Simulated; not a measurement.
Suppose SnSe takes space group F-43m (No. 216), with Sn on 4a; Se on 4c. Recipe of this trial structure of SnSe: species swapped into a database cell of CdTe, with Sn on the Cd sites and Se on the Te sites.

The calculation used DFT PBE, scalar-relativistic, plane waves, PAW. Cutoff 420 eV, Γ-centred mesh, Gaussian smearing, no spin polarisation.

Energies over the elements count from the elements' standard structures at the same level, with no fitted energy shifts. The references include grey tin.

Question: Predict the relaxed structure.

Answer:

Space group F-43m (No. 216). a = 6.778 Å, b = 6.778 Å, c = 6.778 Å, α = 90.00°, β = 90.00°, γ = 90.00°
```csv
atom,site,symmetry,x,y,z
Sn,4a,-43m,0.0000,0.0000,0.0000
Se,4c,-43m,0.2500,0.2500,0.2500
```

It has the zinc blende type. Sn has 4 Se at 2.93 Å; Se is surrounded by 4 Sn at 2.93 Å.

Question: Where does its energy lie, and is it a metal?

Answer: The energy over the elements is −0.202 eV/atom. The gap on the 10×10×10 mesh of the 2-atom cell is 0.11 eV.

The last run used Gaussian smearing of 0.01 eV. Kohn–Sham gaps at this level usually fall short of measured ones. The reference form of Se is held partly by dispersion forces, which this level lacks. Small gaps are read on the mesh alone, and bands can cross between its points. A structure relaxed within its symmetry needn't be a true minimum. Another cell of SnSe relaxed alike, in Pnma (a cell as deposited in COD), lies 236 meV/atom lower, so this cell isn't the stable form at this level.

Wall times, where recorded: PBE single point (2 atoms), 1.2 s; PBE cell relaxation (3 runs, 2 to 8 atoms), 9.4 s to 4.4 min each. They ran on one thread of Intel Xeon 6975P-C (Granite Rapids). Launch command: `dft run input.yaml --threads 1 --pin off --max-ram 2560MiB --backend cpu --events-out ev --progress --plain --runs-dir out`. This isn't a like-for-like benchmark. The hosts were shared with other jobs. The program was a development build.
